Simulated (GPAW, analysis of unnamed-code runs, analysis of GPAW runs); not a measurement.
# Mn on a Ga site in GaAs: charge-transition level against experiment (GPAW)

Aim: the charge-transition level of the Mn on a Ga site in GaAs, to be set beside the measurement. Set-up: PBE, plane waves 150 eV, 32-site cell, PBE lattice, k: the single point 1/4 1/4 1/4 then 2x2x2 shifted, dielectric constants 10.9 and 12.9 (handbook). The model is a cell of 32 host atoms with 1 Ga taken out and 1 Mn put in. The level is the Fermi energy at which two charge states have equal formation energy, after a correction for the images of the charge.

Measured beforehand: (0/-1) level above the valence-band top, printed as 110 meV: 0.11 eV, by optical absorption (“Ellipsometric study of the Electronic Structure of GaMnAs and LT-GaAs”, 2004, arxiv:cond-mat/0404304). The calculation is set beside it at the end.

Method: GPAW plane-wave PAW DFT, PBE; relaxation of all atoms of a defect supercell, in GPAW 26.7.0.

## (1) Set-up

The cell holds 32 atoms: 15 Ga, 1 Mn and 16 As. Its edges and angles: a = 9.984 Å, b = 9.984 Å, c = 9.984 Å, α = 109.5°, β = 109.5°, γ = 109.5°. It derives from GaAs (space group F-43m). Nearest the centre at fractional (0.250, 0.500, 0.250): Mn7 at 0.05 Å, As19 at 2.48 Å, As28 at 2.49 Å, As22 at 2.50 Å, As23 at 2.53 Å, Ga14 at 4.03 Å, Ga16 at 4.04 Å, Ga8 at 4.04 Å.

The host's primitive cell comes from a first run (GPAW plane-wave PAW DFT, PBE; relaxation of cell and atoms of a defect-free cell): vectors of 4.076, 4.076 and 4.076 Å. That is 23.94 Å³ an atom, 6.0 % over the diffraction cell's volume. The supercell is built on it.

## (2) Relaxation, charge 0

Every later number rests on the structure around the defect, so the atoms are relaxed at the host's lattice first.

The input, run.py:

```python
import numpy as np
from ase.io import read, write
from ase.parallel import parprint, world
from gpaw import GPAW, PW
from ase.optimize import BFGS

atoms = read('POSCAR')
magmoms = np.zeros(len(atoms))
magmoms[[6]] = 4 / 1
atoms.set_initial_magnetic_moments(magmoms)
calc = GPAW(mode=PW(150),
            xc='PBE',
            kpts=[[0.25, 0.25, 0.25]],
            occupations={'name': 'fermi-dirac', 'width': 0.01, 'fixmagmom': True},
            nbands=80,
            convergence={'density': 1e-05, 'forces': 0.001},
            maxiter=150,
            symmetry='off',
            txt='gpaw.txt')
atoms.calc = calc
opt = BFGS(atoms, trajectory='relax.traj', logfile='-')
done = opt.run(fmax=0.02, steps=80)
parprint('Converged:', done)
energy = atoms.get_potential_energy()
forces = atoms.get_forces()
parprint(f'Energy: {energy:.6f} eV, largest force {np.linalg.norm(forces, axis=1).max():.4f} eV/A')
calc.write('gs.gpw')
write('final.xyz', atoms)
parprint('Moments:', atoms.get_magnetic_moments().round(3))
for s in range(calc.get_number_of_spins()):
    parprint('Levels (eV), spin', s, calc.get_eigenvalues(kpt=0, spin=s)[-16:].round(3))
```

The input, POSCAR:

```
Ga Mn Ga As
 1.0000000000000000
    -5.7641435116698663    5.7641435116698521   -5.7641435116698503
     5.7641435116698725    5.7641435116698574    5.7641435116698645
     5.7641435116698778   -5.7641435116698574   -5.7641435116698645
 Ga  Mn  Ga  As 
   6   1   9  16
Direct
 -0.0046180326455832 -0.0054174237052465 -0.0048535113724847
  0.0052306112579160  0.2518861415327213  0.7498485401150330
 -0.0045647229068451  0.4947191284898035  0.4985064485445705
  0.0058087137278268  0.7544841674934545  0.2528237894172962
  0.2465457138064260 -0.0059599495325790  0.7457661978024940
  0.2552984549454111  0.2542028112159362  0.5011128106612309
  0.2500206915913861  0.4951206749401171  0.2503371430763113
  0.2514548443546738  0.7513959420677537  0.0057744658194996
  0.4991517250530769 -0.0038884665988314  0.5021538423702891
  0.5005282265122637  0.2470572562435385  0.2531642870307477
  0.5060002724660393  0.5026615982540578  0.0018987575549903
  0.5027278309277144  0.7559697588131272  0.7517749911598897
  0.7460098330325868 -0.0033511927449466  0.2511350954305585
  0.7551588499532602  0.2497979771775763  0.0023319195400428
  0.7535250031170366  0.4994996274804716  0.7545076161635990
  0.7450158742269638  0.7449602756883275  0.4983172824614638
 -0.0024120636761479 -0.0060184704746474  0.7479748537685701
  0.0006937751140728  0.2555013544269111  0.5009955145972443
  0.0013480095092580  0.5020735664597592  0.2464364105872445
 -0.0032494672858280  0.7448931872214847 -0.0054806498816992
  0.2543583745456532  0.0048614683855734  0.5055273390075864
  0.2491377312774860  0.2472162022982038  0.2443500580073141
  0.2539906021558048  0.5014719660151773 -0.0019502441973272
  0.2472671039305926  0.7531343068366548  0.7486860267438321
  0.4949679813752932 -0.0044523213112777  0.2490448468886466
  0.5014924400116860  0.2456964940501966 -0.0019013398968148
  0.5043777239540880  0.4991853761343307  0.7491173523141939
  0.4962302595650551  0.7497597049868657  0.5022969388164622
  0.7533053578590572  0.0016418421366187  0.0058677814138724
  0.7473302689554956  0.2499233105578474  0.7534345254562740
  0.7463545089833882  0.5023693808404535  0.5003493842239862
  0.7500711803702287  0.7497301284980157  0.2549332631707743
```

Command:

```console
$ OMP_NUM_THREADS=1 mpirun -n 4 gpaw python run.py > stdout
```

The log of the run:

```text
__  _  _
 | _ |_)|_||  |
 |__||  | ||/\| - 26.7.0

Input parameters:
  mode=PW(ecut=150.0),
  convergence={'density': 1e-05, 'forces': 0.001},
  kpts=KPoints(kpts=array([[0.25, 0.25, 0.25]])),
  maxiter=150,
  nbands=80,
  occupations=Occupations(name='fermi-dirac', width=0.01, fixmagmom=True),
  symmetry=Symmetry(point_group=False, time_reversal=False),
  xc=XC(name='PBE')

Diagonalizing LCAO Hamiltonian
Converting LCAO to pw mode

                               Ga As

                                     Ga
                           As
                        Ga
                             As As
                             Mn
                    As         Ga As
                 Ga Ga   As        Ga  As
                      Ga             Ga
             As            As As
                            Ga
                  As            As
               Ga            Ga  Ga
                       As
                    Ga
                         As As
                          Ga

Atoms  # Å, Bohr magnetons
|    | symbol |         x |         y |         z |    initial magnetic moments |
|----|--------|-----------|-----------|-----------|-----------------------------|
|  0 |     Ga | -0.032584 | -0.029869 |  0.023369 | ( 0.0000,  0.0000,  0.0000) |
|  1 |     Ga |  5.743992 | -2.840177 | -2.900477 | ( 0.0000,  0.0000,  0.0000) |
|  2 |     Ga |  5.751406 | -0.048142 |  0.004481 | ( 0.0000,  0.0000,  0.0000) |
|  3 |     Ga |  5.772785 |  2.925125 |  2.858160 | ( 0.0000,  0.0000,  0.0000) |
|  4 |     Ga |  2.843225 | -2.911933 | -5.754182 | ( 0.0000,  0.0000,  0.0000) |
|  5 |     Ga |  2.882171 |  0.048352 | -2.894802 | ( 0.0000,  0.0000,  0.0000) |
|  6 |     Mn |  2.855771 |  2.852123 | -0.030188 | ( 0.0000,  0.0000,  4.0000) |
|  7 |     Ga |  2.915017 |  5.747291 |  2.848447 | ( 0.0000,  0.0000,  0.0000) |
|  8 |     Ga | -0.005109 | -0.039718 | -5.794083 | ( 0.0000,  0.0000,  0.0000) |
|  9 |     Ga | -0.001768 |  2.849915 | -2.920318 | ( 0.0000,  0.0000,  0.0000) |
| 10 |     Ga | -0.008300 |  5.803127 | -0.030189 | ( 0.0000,  0.0000,  0.0000) |
| 11 |     Ga |  5.793062 |  2.921975 | -2.873616 | ( 0.0000,  0.0000,  0.0000) |
| 12 |     Ga | -2.871846 |  2.833212 | -5.767003 | ( 0.0000,  0.0000,  0.0000) |
| 13 |     Ga | -2.899531 |  5.779274 | -2.926414 | ( 0.0000,  0.0000,  0.0000) |
| 14 |     Ga |  2.884851 |  2.873524 | -5.813329 | ( 0.0000,  0.0000,  0.0000) |
| 15 |     Ga |  2.872052 |  5.716064 | -2.872693 | ( 0.0000,  0.0000,  0.0000) |
| 16 |     As |  4.290647 | -4.360029 | -4.332222 | ( 0.0000,  0.0000,  0.0000) |
| 17 |     As |  4.356557 | -1.411065 | -1.419063 | ( 0.0000,  0.0000,  0.0000) |
| 18 |     As |  4.306749 |  1.481299 |  1.465759 | ( 0.0000,  0.0000,  0.0000) |
| 19 |     As |  4.280810 |  4.306532 |  4.343993 | ( 0.0000,  0.0000,  0.0000) |
| 20 |     As |  1.475796 | -1.419752 | -4.352068 | ( 0.0000,  0.0000,  0.0000) |
| 21 |     As |  1.397393 |  1.452587 | -1.419545 | ( 0.0000,  0.0000,  0.0000) |
| 22 |     As |  1.415277 |  4.365836 |  1.437760 | ( 0.0000,  0.0000,  0.0000) |
| 23 |     As |  7.231425 |  1.450924 | -1.399643 | ( 0.0000,  0.0000,  0.0000) |
| 24 |     As | -1.443200 |  1.391872 | -4.314261 | ( 0.0000,  0.0000,  0.0000) |
| 25 |     As | -1.485404 |  4.317864 | -1.463485 | ( 0.0000,  0.0000,  0.0000) |
| 26 |     As |  4.288090 |  1.466662 | -4.347949 | ( 0.0000,  0.0000,  0.0000) |
| 27 |     As |  4.356692 |  4.286753 | -1.433932 | ( 0.0000,  0.0000,  0.0000) |
| 28 |     As | -4.298874 |  4.317801 | -4.366519 | ( 0.0000,  0.0000,  0.0000) |
| 29 |     As |  1.475780 |  1.405408 | -7.210030 | ( 0.0000,  0.0000,  0.0000) |
| 30 |     As |  1.477720 |  4.313738 | -4.290451 | ( 0.0000,  0.0000,  0.0000) |
| 31 |     As |  1.467506 |  7.175598 | -1.471438 | ( 0.0000,  0.0000,  0.0000) |

Unit cell  # Å
| periodic |         x |         y |         z |  lengths |     angles |
|----------|-----------|-----------|-----------|----------|------------|
|      yes | -5.764144 |  5.764144 | -5.764144 | 9.983789 | 109.471221 |
|      yes |  5.764144 |  5.764144 |  5.764144 | 9.983789 | 109.471221 |
|      yes |  5.764144 | -5.764144 | -5.764144 | 9.983789 | 109.471221 |

Number of symmetries: 1
Symmetry operations  # r_c * U_cc + t_c -> r_c
|   | kind |            matrix            |
|---|------|------------------------------|
| 0 |  E   |  1, 0, 0,  0, 1, 0,  0, 0, 1 |

BZ-sampling:
  Number of BZ points: 1
  Number of IBZ points: 1

K-points  # in reciprocal-cell coordinates
|   |                                coordinates |     weight |
|---|--------------------------------------------|------------|
| 0 | (  0.25000000,   0.25000000,   0.25000000) | 1.00000000 |

Plane wave coefficients: 3136
Cutoff: 150.0 eV

Spin-components: 2 (collinear spins)
Bands:           80
Projectors:      161
Spin-degeneracy: 1
Datatype:        complex128

Density:
  Valence electrons: 140.0
  Components: 2
  Grid points: [30 30 30]
  Charge: 0.0  # |e|

Potential:
  Grid points: [30 30 30]

species:
  Ga:
    name:    Gallium
    Z:       31.0
    valence: 3
    core:    28
    charge:  0.0  # [|e|]
    compensation charges:
      type: gauss
      rc: 0.37  # [Å]
      lmax: 2
    cutoffs:
      filter: 2.06  # [Å]
      core: 4.17  # [Å]
    projectors
    | kind |    occ | energy [eV] | rcut [Å] |
    |------|--------|-------------|----------|
    |   4s |  2.000 |      -8.945 |    1.164 |
    |   4p |  1.000 |      -2.580 |    1.164 |
    |    s |        |      18.266 |    1.164 |
    |    p |        |      24.631 |    1.164 |
    |    d |        |       0.000 |    1.164 |

    Using partial waves for Ga as LCAO basis

  Mn:
    name:    Manganese
    Z:       25.0
    valence: 15
    core:    10
    charge:  0.0  # [|e|]
    compensation charges:
      type: gauss
      rc: 0.38  # [Å]
      lmax: 2
    cutoffs:
      filter: 2.14  # [Å]
      core: 0.86  # [Å]
    projectors
    | kind |    occ | energy [eV] | rcut [Å] |
    |------|--------|-------------|----------|
    |   3s |  2.000 |     -85.859 |    1.275 |
    |   4s |  2.000 |      -5.106 |    1.275 |
    |   3p |  6.000 |     -54.597 |    1.281 |
    |   4p |  0.000 |      -1.371 |    1.281 |
    |   3d |  5.000 |      -6.771 |    1.138 |
    |    d |        |      20.441 |    1.138 |

    Using partial waves for Mn as LCAO basis

  As:
    name:    Arsenic
    Z:       33.0
    valence: 5
    core:    28
    charge:  0.0  # [|e|]
    compensation charges:
      type: gauss
      rc: 0.33  # [Å]
      lmax: 2
    cutoffs:
      filter: 1.87  # [Å]
[...]
|iter:   5| | -129.594017c| -7.23 | -4.02 |      |  +4.0001|
|iter:   6| | -129.594018c| -7.56c| -4.11 |      |  +4.0000|
|iter:   7| | -129.594018c| -7.66c| -4.40 |      |  +4.0000|
|iter:   8| | -129.594018c| -7.55c| -4.55 |      |  +4.0000|
|iter:   9| | -129.594018c| -8.07c| -4.80 |      |  +4.0000|
|iter:  10| | -129.594018c| -8.51c| -5.17c|-1.71 |  +4.0000|
|iter:  11| | -129.594018c| -8.82c| -5.29c|-3.43c|  +4.0000|

Converged in 11 steps
SCF loop duration: 7.774 s (0.707 s/step)
Energy contributions relative to reference atoms: (reference = -1808831.738609)

Energy contributions:
  Kinetic:         331.185728
  Coulomb:        -293.055796
  Zero:              1.523241
  External:          0.000000
  Xc:             -169.247032
  Entropy:          -0.000319
  Spinorbit:         0.000000
  ----------------------------
  Free energy:    -129.594178
  Extrapolated:   -129.594018

dipole moment: (-0.478761, 133.617453, 132.549261)  # |e|*Ang

Total magnetic moment: (0.000000, 0.000000, 3.999998)

Local magnetic moments
|        x |        y |         z |
|----------|----------|-----------|
[...]
Fermi levels: 4.392, 4.236
Eigenvalues  # (at kpt = [0.250, 0.250, 0.250])
| band index |      eig [eV] | occ [0-1] |      eig [eV] | occ [0-1] |
|------------|---------------|-----------|---------------|-----------|
[...]
|        ... |               |           |               |           |
[...]
|        ... |               |           |               |           |
[...]
Gap: 0.128 eV
Transition (v -> c):
  (s=0, k=0, n=71, [0.25, 0.25, 0.25]) -> (s=0, k=0, n=72, [0.25, 0.25, 0.25])
No difference between direct/indirect transitions

Forces  # eV/Ang
|        x |        y |        z |
|----------|----------|----------|
[...]
Ga As

                                     Ga
                           As
                        Ga
                             As As
                             Mn
                 Ga As         Ga As
                     Ga  As        Ga
                      Ga             GaAs
             As            As As
                            Ga
                  As            As
               Ga            Ga  Ga
                       As
                    Ga
                         As As
                          Ga

Atoms  # Å, Bohr magnetons
|    | symbol |         x |         y |         z |    initial magnetic moments |
|----|--------|-----------|-----------|-----------|-----------------------------|
[...]
|  6 |     Mn |  2.883120 |  2.878979 | -0.008672 | ( 0.0000,  0.0000,  3.6806) |
[...]
|  8 |     Ga | -0.006379 | -0.032253 | -5.781609 | ( 0.0000,  0.0000,  0.0036) |
|  9 |     Ga | -0.042867 |  2.859849 | -2.928757 | ( 0.0000,  0.0000,  0.0076) |
| 10 |     Ga | -0.000564 |  5.731193 |  0.005186 | ( 0.0000,  0.0000,  0.0037) |
| 11 |     Ga |  5.798464 |  2.892322 | -2.926644 | ( 0.0000,  0.0000,  0.0075) |
| 12 |     Ga | -2.887677 |  2.879495 | -5.771149 | ( 0.0000,  0.0000,  0.0022) |
| 13 |     Ga | -2.872528 |  5.789910 | -2.894345 | ( 0.0000,  0.0000,  0.0036) |
| 14 |     Ga |  2.880350 |  2.879649 | -5.770978 | ( 0.0000,  0.0000, -0.0017) |
| 15 |     Ga |  2.888757 |  5.729208 | -2.884990 | ( 0.0000,  0.0000,  0.0037) |
[...]
| 24 |     As | -1.470057 |  1.408187 | -4.358094 | ( 0.0000,  0.0000,  0.0072) |
| 25 |     As | -1.447502 |  4.316184 | -1.456103 | ( 0.0000,  0.0000, -0.0036) |
| 26 |     As |  4.325915 |  1.439901 | -4.333747 | ( 0.0000,  0.0000, -0.0033) |
| 27 |     As |  4.348067 |  4.265934 | -1.474060 | ( 0.0000,  0.0000, -0.0313) |
| 28 |     As | -4.303544 |  4.347224 | -4.354951 | ( 0.0000,  0.0000,  0.0071) |
| 29 |     As |  1.431814 |  1.441216 | -7.206529 | ( 0.0000,  0.0000, -0.0038) |
| 30 |     As |  1.430292 |  4.313934 | -4.334531 | ( 0.0000,  0.0000, -0.0033) |
| 31 |     As |  1.463795 |  7.170853 | -1.422196 | ( 0.0000,  0.0000,  0.0073) |

Unit cell  # Å
| periodic |         x |         y |         z |  lengths |     angles |
|----------|-----------|-----------|-----------|----------|------------|
|      yes | -5.764144 |  5.764144 | -5.764144 | 9.983789 | 109.471221 |
|      yes |  5.764144 |  5.764144 |  5.764144 | 9.983789 | 109.471221 |
|      yes |  5.764144 | -5.764144 | -5.764144 | 9.983789 | 109.471221 |

Initialization done in: 0.518 s

convergence criteria:
- Maximum integral of absolute [dens]ity change: 1e-05 electrons / valence electron
- Maximum change in the atomic [forces] across last 2 cycles: 0.001 eV/Ang OR
Maximum error relative to the maximum force is below inf
- Maximum [total energy] change in last 3 cyles: 0.0005 eV / valence electron
- Maximum integral of absolute [eigenst]ate change: 4e-08 eV^2 / valence electron
maximum number of iterations: 150

SCF iterations
|iter     | |      energy | eigst |  dens |force |  magmom |
|---------|-|-------------|-------|-------|------|---------|
|iter:   1| | -129.594260c| -5.52 |       |      |  +4.0001|
|iter:   2| | -129.594237c| -6.98 | -3.46 |      |  +4.0001|
|iter:   3| | -129.594199c| -6.54 | -3.56 |      |  +4.0001|
|iter:   4| | -129.594193c| -6.99 | -3.83 |      |  +4.0001|
|iter:   5| | -129.594192c| -7.46c| -4.17 |      |  +4.0000|
|iter:   6| | -129.594193c| -7.66c| -4.30 |      |  +4.0000|
|iter:   7| | -129.594192c| -7.66c| -4.45 |      |  +4.0000|
|iter:   8| | -129.594192c| -8.13c| -4.77 |      |  +4.0000|
|iter:   9| | -129.594192c| -8.54c| -5.06c|-1.85 |  +4.0000|
|iter:  10| | -129.594192c| -8.90c| -5.43c|-3.59c|  +4.0000|

Converged in 10 steps
SCF loop duration: 7.150 s (0.715 s/step)
Energy contributions relative to reference atoms: (reference = -1808831.738609)

Energy contributions:
  Kinetic:         331.163456
  Coulomb:        -293.037044
  Zero:              1.523214
  External:          0.000000
  Xc:             -169.243669
  Entropy:          -0.000300
  Spinorbit:         0.000000
  ----------------------------
  Free energy:    -129.594342
  Extrapolated:   -129.594192

dipole moment: (-0.463190, 133.658242, 132.548568)  # |e|*Ang

Total magnetic moment: (0.000000, 0.000000, 4.000000)

Local magnetic moments
|        x |        y |         z |
|----------|----------|-----------|
[...]
Fermi levels: 4.392, 4.236
Eigenvalues  # (at kpt = [0.250, 0.250, 0.250])
| band index |      eig [eV] | occ [0-1] |      eig [eV] | occ [0-1] |
|------------|---------------|-----------|---------------|-----------|
[...]
|        ... |               |           |               |           |
[...]
|         71 |         4.325 |     0.999 |         5.654 |     0.000 |
|         72 |         4.454 |     0.002 |         5.687 |     0.000 |
|         73 |         5.685 |     0.000 |         5.823 |     0.000 |
|         74 |         5.686 |     0.000 |         5.911 |     0.000 |
|         75 |         5.713 |     0.000 |         5.913 |     0.000 |
|         76 |         5.918 |     0.000 |         5.954 |     0.000 |
|         77 |         6.539 |     0.000 |         6.544 |     0.000 |
|        ... |               |           |               |           |
|         79 |         6.547 |     0.000 |         6.554 |     0.000 |

Gap: 0.129 eV
Transition (v -> c):
  (s=0, k=0, n=71, [0.25, 0.25, 0.25]) -> (s=0, k=0, n=72, [0.25, 0.25, 0.25])
No difference between direct/indirect transitions

Forces  # eV/Ang
|        x |        y |        z |
|----------|----------|----------|
[...]
| -0.01100 |  0.00060 |  0.00253 |  # As  24
| -0.00814 | -0.00456 | -0.00948 |  # As  25
|  0.01185 |  0.00064 | -0.00575 |  # As  26
| -0.01468 | -0.00007 |  0.00823 |  # As  27
|  0.01812 |  0.00774 | -0.00236 |  # As  28
| -0.00613 | -0.00431 | -0.01426 |  # As  29
| -0.00193 |  0.00466 | -0.00011 |  # As  30
|  0.00159 | -0.00087 |  0.00937 |  # As  31

# Writing to gs.gpw (mode='')
```

Wall time 3.5 min (4 MPI ranks of Arm Neoverse V2, shared host); peak memory 0.94 GiB; 14 min of CPU time.

The run converged, but on settings that a careful run would not use, so its numbers are not the defect's.

[end of part 1 of 4]

[Logs are printed without paths, hosts, clocks, repeated set-up lines and the standing remarks that a program may print on its own settings, such as how far it seeks lower states.]

[Hosts, paths, dates, database ids (printed as entryN), source tags and the programs' standing remarks are cut or masked in the printed files.]

[For some hosts the program warned that the k-mesh of the response run may be too coarse for force constants and the static dielectric constant; such warnings are not shown here.]
